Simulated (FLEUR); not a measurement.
# MnCo (Pm-3m) in FLEUR: further runs

One crystal, MnCo, is run at these levels: PBEsol; tasks: single point.

All numbers are computed with FLEUR MaX-R8.1 (later development tree); they aren't measurements. Logs are shortened: lines on timing, memory, paths and dates and some standing lists are left out, and cuts for length are marked.

## 1. Starting point

The structure is cubic, space group Pm-3m (No. 221). Conventional cell: a = 2.946 Å, b = 2.946 Å, c = 2.946 Å, α = 90.00°, β = 90.00°, γ = 90.00°. Co (site symmetry m-3m) is surrounded by 8 Mn at 2.55 Å. Mn (site symmetry m-3m) is surrounded by 8 Co at 2.55 Å.

The cell comes from a database or a generator and needn't be the stable form of this composition.

## 2. Single point, PBEsol, collinear spin, ferromagnetic start

File inp.xml:

```xml
<?xml version="1.0" encoding="UTF-8" standalone="no"?>
<fleurInput fleurInputVersion="0.39">
   <comment>
      MnCo                                                                                                
   </comment>
   <calculationSetup>
      <cutoffs Kmax="4.92" Gmax="15.3" GmaxXC="15.3" numbands="0"/>
      <scfLoop itmax="60" minDistance="0.00001" maxIterBroyd="15" imix="Anderson" alpha="0.05" precondParam="0.0" spinf="2.0" sdNocoIR="T"/>
      <coreElectrons ctail="T" frcor="F" kcrel="0" coretail_lmax="0"/>
      <xcFunctional name="PBEs" relativisticCorrections="F"/>
      <magnetism jspins="2"/>
      <soc l_soc="F" theta="0.0" phi="0.0" spav="F"/>
      <expertModes spex="0" secvar="F"/>
      <geometryOptimization l_f="F" forcealpha="1.0" forcemix="BFGS" epsdisp="0.00001" epsforce="0.00001"/>
      <ldaU l_linMix="F" mixParam="0.05" spinf="1.0"/>
   </calculationSetup>
   <cell>
      <bzIntegration valenceElectrons="32.0" mode="hist" fermiSmearingEnergy="0.00183747">
         <kPointListSelection listName="default-1"/>
         <!-- k-points included here -->
         <xi:include xmlns:xi="http://www.w3.org/2001/XInclude" href="kpts.xml"> </xi:include>
      </bzIntegration>
      <!-- symmetry operations included here -->
      <xi:include xmlns:xi="http://www.w3.org/2001/XInclude" href="sym.xml"> </xi:include>
      <bulkLattice scale="1.0">
         <bravaisMatrix>
            <row-1>    5.5665937171277555     0.0000000000000000     0.0000000000000000</row-1>
            <row-2>    0.0000000000000000     5.5665937171277555     0.0000000000000000</row-2>
            <row-3>    0.0000000000000000     0.0000000000000000     5.5665937171277555</row-3>
         </bravaisMatrix>
      </bulkLattice>
   </cell>
   <atomSpecies>
      <species name="Cobalt (Co2.000" element="Co" atomicNumber="27">
         <mtSphere radius="1.99" gridPoints="737" logIncrement="0.017"/>
         <atomicCutoffs lmax="9" lnonsphr="9"/>
         <electronConfig flipSpins="F">
            <coreConfig>(1s1/2) (2s1/2) (2p1/2) (2p3/2)</coreConfig>
            <valenceConfig>(3s1/2) (3p1/2) (3p3/2) (4s1/2) (3d3/2) (3d5/2)</valenceConfig>
            <stateOccupation state="(3d3/2)" spinUp="1.5" spinDown="1.3"/>
            <stateOccupation state="(3d5/2)" spinUp="3.0" spinDown="1.2"/>
         </electronConfig>
         <energyParameters s="4" p="4" d="3" f="4"/>
         <lo type="SCLO" l="0" n="3" eDeriv="0"/>
         <lo type="SCLO" l="1" n="3" eDeriv="0"/>
         <lo type="SCLO" l="1" n="3" eDeriv="1"/>
         <lo type="SCLO" l="2" n="3" eDeriv="2"/>
         <lo type="SCLO" l="3" n="4" eDeriv="2"/>
      </species>
      <species name="Manganese 4.001" element="Mn" atomicNumber="25">
         <mtSphere radius="1.99" gridPoints="737" logIncrement="0.016"/>
         <atomicCutoffs lmax="9" lnonsphr="9"/>
         <electronConfig flipSpins="F">
            <coreConfig>(1s1/2) (2s1/2) (2p1/2) (2p3/2)</coreConfig>
            <valenceConfig>(3s1/2) (3p1/2) (3p3/2) (4s1/2) (3d3/2) (3d5/2)</valenceConfig>
            <stateOccupation state="(3d3/2)" spinUp="1.5005" spinDown="0.4995"/>
            <stateOccupation state="(3d5/2)" spinUp="3.0" spinDown="0.0"/>
         </electronConfig>
         <energyParameters s="4" p="4" d="3" f="4"/>
         <lo type="SCLO" l="0" n="3" eDeriv="0"/>
         <lo type="SCLO" l="1" n="3" eDeriv="0"/>
         <lo type="SCLO" l="1" n="3" eDeriv="1"/>
         <lo type="SCLO" l="2" n="3" eDeriv="2"/>
         <lo type="SCLO" l="3" n="4" eDeriv="2"/>
      </species>
   </atomSpecies>
   <atomGroups>
      <atomGroup species="Cobalt (Co2.000">
         <relPos label="                   1">1.000/2.000 1.000/2.000 1.000/2.000</relPos>
         <force calculate="T" relaxXYZ="TTT"/>
      </atomGroup>
      <atomGroup species="Manganese 4.001">
         <relPos label="                   2">.0000000000 .0000000000 .0000000000</relPos>
         <force calculate="T" relaxXYZ="TTT"/>
      </atomGroup>
   </atomGroups>
   <output dos="F" band="F" slice="F">
      <checks vchk="F" cdinf="F"/>
      <bandDOS minEnergy="-.5*Htr" maxEnergy="0.5*Htr" sigma="0.015" storeEVData="T"/>
      <vacuumDOS vacdos="F" integ="F" star="F" nstars="0" locx1="0.0" locy1="0.0" locx2="0.0" locy2="0.0" nstm="0" tworkf="0.0"/>
      <unfoldingBand unfoldBand="F" supercellX="1" supercellY="1" supercellZ="1"/>
      <plotting iplot="0" polar="F">
         <plot TwoD="T" vec1="  1.0  0.0  0.0" vec2="  0.0  1.0  0.0" vec3="  0.0  0.0  1.0" zero="  0.0  0.0  0.0" file="plot"/>
      </plotting>
      <chargeDensitySlicing numkpt="0" minEigenval="0.0" maxEigenval="0.0" nnne="0" pallst="F"/>
      <specialOutput eonly="F"/>
      <moessbauerParams electricFieldGradient="T" isomerShift="T" coreHyperfine="T" valenceHyperfine="T"/>
      <magneticCircularDichroism mcd="F" energyLo="-10.0" energyUp="0.0"/>
   </output>
  <!-- We include the file relax.xml here to enable relaxations (see documentation) -->
  <xi:include xmlns:xi="http://www.w3.org/2001/XInclude" href="relax.xml"> <xi:fallback/> </xi:include>
</fleurInput>
```

File crystal.txt:

```
MnCo
&input cartesian=F /
2.9457145375  0.0000000000  0.0000000000
0.0000000000  2.9457145375  0.0000000000
0.0000000000  0.0000000000  2.9457145375
1.8897261246
1.0 1.0 1.0

2
27 0.5000000000  0.5000000000  0.5000000000 : 2.000
25 0.0000000000  0.0000000000  0.0000000000 : 4.001

&kpt div1=9 div2=9 div3=9 gamma=T /
```

Potentials or basis: all-electron, FLAPW.

Run with:

```console
inpgen -f crystal.txt -profile fastHighL
# inp.xml edited to the form shown
fleur_MPI
```

Output:

```text
Welcome to FLEUR        (www.flapw.de)
      MaX-Release 8.1          (www.max-centre.eu)

 ========== k-point set info ==========
 Selected k-point list: default-1
 k-point list type: mesh
 9 x 9 x 9
 Number of k points: 35

 ------------Calculation Setup---------------------------
 Number of MPI-tasks      :            1
 Number of PE/node        :            1
 Number of OMP-threads    :            1
 Most efficient MPI parallelization for:
           1           5           7          35
 Additional eigenvalue parallelization possible
 Number of basis functions:          424
 Approximate size of matrices (H+S) per k-point:         0.003 GB
 --------------------------------------------------------
 Iteration:     1   Distance:      28.96028028 me/bohr^3
 Iteration:     2   Distance:      16.22330611 me/bohr^3
 Iteration:     3   Distance:      15.58789481 me/bohr^3
 Iteration:     4   Distance:       9.44813564 me/bohr^3
 Iteration:     5   Distance:       5.93344372 me/bohr^3
 Iteration:     6   Distance:       3.25198540 me/bohr^3
 Iteration:     7   Distance:       6.16395915 me/bohr^3
 Iteration:     8   Distance:       6.50370871 me/bohr^3
 Iteration:     9   Distance:       5.98771341 me/bohr^3
 Iteration:    10   Distance:       3.62450941 me/bohr^3
[... 9 lines left out ...]
 Iteration:    20   Distance:       0.04205121 me/bohr^3
 Iteration:    21   Distance:       0.01255213 me/bohr^3
 Iteration:    22   Distance:       0.00267506 me/bohr^3
 Iteration:    23   Distance:       0.00215156 me/bohr^3
 Iteration:    24   Distance:       0.00073720 me/bohr^3
 Iteration:    25   Distance:       0.00118805 me/bohr^3
 Iteration:    26   Distance:       0.00022672 me/bohr^3
 Iteration:    27   Distance:       0.00004584 me/bohr^3
 Iteration:    28   Distance:       0.00005530 me/bohr^3
 Iteration:    29   Distance:       0.00000758 me/bohr^3

 ********************************************************************
 Run finished successfully
 Stop message:
   all done
 ********************************************************************
```

Wall time 1.8 min (1 thread of Arm Neoverse V2, shared host); peak memory 0.07 GiB.

Results:

```yaml
Free_energy: -69383.6588 eV
Band_gap_on_the_k_mesh: none (metal or under the smearing width)
Net_moment: 4.09 μB per cell
Site_moments: Co +1.16; Mn +2.84 μB
Valence_electrons_inside_the_program's_atomic_spheres: Co 15.15; Mn 12.82 (radii Co 1.99, Mn 1.99 bohr)
```

Levels at points of the mesh, in eV from the Fermi level:
Spin up:
| k point | band 14 | band 15 | band 16 | band 17 | band 18 | band 19 | band 20 | band 21 | band 22 | band 23 |
| --- | --- | --- | --- | --- | --- | --- | --- | --- | --- | --- |
| (0.00, 0.00, 0.00) | -1.89 | -0.91 | -0.91 | 0.22 | 0.22 | 0.22 | 8.90 | 8.90 | 8.90 | 14.43 |
Spin down:
```
           k point  band 11  band 12  band 13  band 14  band 15  band 16  band 17  band 18
(0.00, 0.00, 0.00)    -2.50    -0.57    -0.57    -0.57     1.64     1.64     2.50     2.50
```

Core levels (eV from the Fermi level):
```
atom                                                   levels
1 Co  1s1/2 -7576.3, 2s1/2 -890.4, 2p1/2 -771.7, 2p3/2 -756.9
2 Mn  1s1/2 -6414.3, 2s1/2 -736.5, 2p1/2 -630.0, 2p3/2 -619.6
```

## 3. Single point, PBEsol, collinear spin, ferromagnetic start

This run uses another cell than the first one, of 12.20 Å³/atom, 0.955 times its volume.

inp.xml: that of step 2 with these lines changed.

```diff
@@ -26,5 +26,5 @@
          <bravaisMatrix>
-            <row-1>    5.5665937171277555     0.0000000000000000     0.0000000000000000</row-1>
-            <row-2>    0.0000000000000000     5.5665937171277555     0.0000000000000000</row-2>
-            <row-3>    0.0000000000000000     0.0000000000000000     5.5665937171277555</row-3>
+            <row-1>    5.4809401916820235     0.0000000000000000     0.0000000000000000</row-1>
+            <row-2>    0.0000000000000000     5.4809401916820235     0.0000000000000000</row-2>
+            <row-3>    0.0000000000000000     0.0000000000000000     5.4809401916820235</row-3>
          </bravaisMatrix>
@@ -34,3 +34,3 @@
       <species name="Cobalt (Co2.000" element="Co" atomicNumber="27">
-         <mtSphere radius="1.99" gridPoints="737" logIncrement="0.017"/>
+         <mtSphere radius="1.99" gridPoints="727" logIncrement="0.017"/>
          <atomicCutoffs lmax="9" lnonsphr="9"/>
@@ -50,3 +50,3 @@
       <species name="Manganese 4.001" element="Mn" atomicNumber="25">
-         <mtSphere radius="1.99" gridPoints="737" logIncrement="0.016"/>
+         <mtSphere radius="1.99" gridPoints="727" logIncrement="0.017"/>
          <atomicCutoffs lmax="9" lnonsphr="9"/>
```

File crystal.txt:

```
MnCo
&input cartesian=F /
2.9003886438  0.0000000000  0.0000000000
0.0000000000  2.9003886438  0.0000000000
0.0000000000  0.0000000000  2.9003886438
1.8897261246
1.0 1.0 1.0

2
27 0.5000000000  0.5000000000  0.5000000000 : 2.000
25 0.0000000000  0.0000000000  0.0000000000 : 4.001

&kpt div1=9 div2=9 div3=9 gamma=T /
```

Potentials or basis: all-electron, FLAPW.

Run with:

```console
inpgen -f crystal.txt -profile fastHighL
# inp.xml edited to the form shown
fleur_MPI
```

Run time: 90 s. Hardware: 1 thread of Arm Neoverse V2, shared host; peak memory 0.07 GiB.

Results (log left out):

| Item | Value |
| --- | --- |
| Free energy | -69383.8052 eV |
| Band gap on the k mesh | none (metal or under the smearing width) |
| Net moment | 4.06 μB per cell |
| Site moments | Co +1.21; Mn +2.76 μB |
| Valence electrons inside the program's atomic spheres | Co 15.18; Mn 12.85 (radii Co 1.99, Mn 1.99 bohr) |

Levels at points of the mesh, in eV from the Fermi level:
Spin up:
```
           k point  band 14  band 15  band 16  band 17  band 18  band 19  band 20  band 21  band 22  band 23
(0.00, 0.00, 0.00)    -2.02    -0.95    -0.95     0.25     0.25     0.25     9.16     9.16     9.16    14.85
```
Spin down:
```
           k point  band 12  band 13  band 14  band 15  band 16  band 17
(0.00, 0.00, 0.00)    -0.69    -0.69    -0.69     1.58     1.58     2.50
```

Core levels (eV from the Fermi level):
```tsv
atom	levels
1 Co	1s1/2 -7576.4, 2s1/2 -890.6, 2p1/2 -771.8, 2p3/2 -757.0
2 Mn	1s1/2 -6414.3, 2s1/2 -736.6, 2p1/2 -630.0, 2p3/2 -619.6
```
